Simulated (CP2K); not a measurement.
A run of CP2K 2026.2 is set up as follows.

Contents of bao_bands.inp:

```
&GLOBAL
  PROJECT bao_bands
  RUN_TYPE ENERGY_FORCE
  PRINT_LEVEL LOW
&END GLOBAL
&FORCE_EVAL
  METHOD QS
  STRESS_TENSOR ANALYTICAL
  &DFT
    BASIS_SET_FILE_NAME BASIS_MOLOPT
    POTENTIAL_FILE_NAME GTH_SOC_POTENTIALS
    &MGRID
      CUTOFF 600
      REL_CUTOFF 60
      NGRIDS 4
    &END MGRID
    &QS
      METHOD GPW
      EPS_DEFAULT 1.0E-10
    &END QS
    &KPOINTS
      SCHEME MONKHORST-PACK 8 8 8
      GAMMA_CENTERED T
    &END KPOINTS
    &SCF
      SCF_GUESS ATOMIC
      EPS_SCF 1.0E-6
      MAX_SCF 100
      ADDED_MOS 10
      CHOLESKY OFF
      EPS_EIGVAL 1.0E-7
      &DIAGONALIZATION ON
        ALGORITHM STANDARD
      &END DIAGONALIZATION
      &MIXING ON
        METHOD BROYDEN_MIXING
        ALPHA 0.4
        BETA 1.5
        NBUFFER 8
      &END MIXING
      &SMEAR ON
        METHOD FERMI_DIRAC
        ELECTRONIC_TEMPERATURE [K] 580.226
      &END SMEAR
    &END SCF
    &XC
      &XC_FUNCTIONAL
        &LDA_X
        &END LDA_X
        &LDA_C_PW
        &END LDA_C_PW
      &END XC_FUNCTIONAL
    &END XC
    &PRINT
      &KPOINTS ON
      &END KPOINTS
      &MULLIKEN ON
      &END MULLIKEN
      &MO ON
        ENERGIES T
        OCCUPATION_NUMBERS T
        &EACH
          QS_SCF 0
        &END EACH
        ADD_LAST NUMERIC
      &END MO
      &LOWDIN ON
      &END LOWDIN
      &HIRSHFELD ON
        SHAPE_FUNCTION DENSITY
      &END HIRSHFELD
    &END PRINT
  &END DFT
  &PROPERTIES
    &BANDSTRUCTURE ON
      &BANDSTRUCTURE_PATH
        NPOINTS 8
        SPECIAL_POINT GAMMA 0.00000000 0.00000000 0.00000000
        SPECIAL_POINT X 0.50000000 0.00000000 0.50000000
        SPECIAL_POINT W 0.50000000 0.25000000 0.75000000
        SPECIAL_POINT K 0.37500000 0.37500000 0.75000000
        SPECIAL_POINT GAMMA 0.00000000 0.00000000 0.00000000
        SPECIAL_POINT L 0.50000000 0.50000000 0.50000000
        SPECIAL_POINT U 0.62500000 0.25000000 0.62500000
        SPECIAL_POINT W 0.50000000 0.25000000 0.75000000
        SPECIAL_POINT L 0.50000000 0.50000000 0.50000000
        SPECIAL_POINT K 0.37500000 0.37500000 0.75000000
      &END BANDSTRUCTURE_PATH
      &SOC ON
      &END SOC
    &END BANDSTRUCTURE
  &END PROPERTIES
  &SUBSYS
    &CELL
      ABC 3.8890872965 3.8890872965 3.8890872965
      ALPHA_BETA_GAMMA 59.9999999990 59.9999999993 59.9999999993
      PERIODIC XYZ
    &END CELL
    &COORD
      Ba  0.0000000000 0.0000000000 0.0000000000
      O   3.8890872966 2.2453655976 1.5877132403
    &END COORD
    &KIND Ba
      BASIS_SET DZVP-MOLOPT-SR-GTH-q10
      POTENTIAL GTH-PBE-q10
    &END KIND
    &KIND O
      BASIS_SET DZVP-MOLOPT-SR-GTH-q6
      POTENTIAL GTH-PBE-q6
    &END KIND
    &PRINT
      &ATOMIC_COORDINATES ON
      &END ATOMIC_COORDINATES
      &CELL ON
      &END CELL
      &SYMMETRY ON
      &END SYMMETRY
    &END PRINT
  &END SUBSYS
  &PRINT
    &FORCES ON
    &END FORCES
    &STRESS_TENSOR ON
    &END STRESS_TENSOR
  &END PRINT
&END FORCE_EVAL
```

Potentials or basis: GTH_SOC_POTENTIALS Ba GTH-PBE-q10, O GTH-PBE-q6; DZVP-MOLOPT-SR-GTH basis.

Run with:

```bash
$ OMP_NUM_THREADS=1 cp2k.psmp -i bao_bands.inp -o bao_bands.out
```

(1) What does it give for the Hirshfeld charges?

(2) Estimate the Mulliken charges.

(3) Estimate the band gap along the path.

(4) Predict the pressure.

Answers

(1) Ba +0.43; O -0.43 e.

(2) Ba +0.95; O -0.95 e.

(3) 1.89 eV, direct.

(4) 0.7 GPa.

Caveat: the potentials were made for another functional, which shifts forces and pressure; the basis of atomic orbitals isn't converged, which shifts pressures, moduli and gaps.

The LDA band structure with spin-orbit coupling behind this (2 atoms in its input) took 41 s (wall time) on one thread of Arm Neoverse V2. The host was shared with other jobs, which can slow a run.
